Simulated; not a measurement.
MnAu: equation of state with LDA

MnAu:

```
Au Mn
1.0
     3.20776    0.00000    0.00000
     0.00000    3.20776    0.00000
     0.00000    0.00000    3.20776
Au Mn
1 1
Cartesian
  0.0000 0.0000 0.0000
  1.6039 1.6039 1.6039
```

The cell comes from a database or a generator and needn't be the stable form of this composition.

| Property | Result |
| --- | --- |
| Program | unnamed code |
| Task | equation of state |
| Functional | LDA |
| Potentials or basis | built-in PAW |
| Cutoff | 420 eV |
| Density cutoff | 1680 eV |
| k mesh | 8 × 8 × 8 |
| Occupations | fermi-dirac, width 0.05 eV |
| Spin | collinear spin, ferromagnetic start |
| Starting moments | [0.0, 4.0] μB |

* Equilibrium volume: 15.01 Å³/atom (rough: see the caveat)
* Bulk modulus: 168 GPa (rough)

Energy against volume, from the lowest point:
| volume (Å³/atom) | energy (meV/atom) |
| --- | --- |
| 15.513 | 0.00 |
| 15.843 | 13.05 |
| 16.173 | 31.18 |
| 16.503 | 53.46 |
| 16.834 | 79.09 |
| 17.164 | 107.50 |
| 17.494 | 138.43 |

All runs of the series together: 70 s on 2 threads of Intel(R) Xeon(R) Processor @ 2.50GHz (Skylake/Cascade Lake), on a shared host.

Caveat: the minimum lies near or beyond the end of the volumes run. Spin-orbit coupling is left out, which matters for the levels of Au.
